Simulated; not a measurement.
Runs of the program on Ti2O. Symmetry: P-3m1, No. 164, trigonal system. Conventional cell: a = 2.919 Å, b = 2.919 Å, c = 4.713 Å, α = 90.00°, β = 90.00°, γ = 120.00°. Around Ti (site symmetry 3m) lie 3 O at 2.14 Å. O (site symmetry -3m) has 6 Ti at 2.14 Å as nearest neighbours.

```csv
share of exact exchange,gap on the mesh (eV),pressure (GPa),largest force (eV/Å)
0.4,none,2.7,(a)
0.25,none,6.0,(b)
0.5,none,0.6,0.58
0.3,none,(c),0.80
```

Alike in all rows: task single point; level HSE06 form with a typed share of exact exchange; potentials or basis built-in PAW; no spin polarisation; cell as given; k mesh 5 × 5 × 3; cutoff (eV) 420; smearing fermi-dirac 0.05 eV; the mesh is coarse, so values aren't converged.

Fill in the values left out.

(a) 0.69; (b) 0.85; (c) 4.9.

Caveats: all runs use coarse meshes; the PAW data sets come from PBE, with cores solved anew for the run's functional, which leaves a small shift of forces and pressure; the thresholds are loose for stress.

A gap of «none» marks a metal or a gap under the smearing width.

Cost: 4 timed runs behind this (inputs of 3 atoms) took 8.7 to 12 s of wall time each, on 2 threads of Intel Xeon Platinum 8559C (Emerald Rapids). Launch command: `dft run input.yaml --threads 2 --pin off --max-ram 5632MiB --backend cpu --events-out ev --progress --plain --runs-dir out`. The hosts were shared, and the program was a development build.
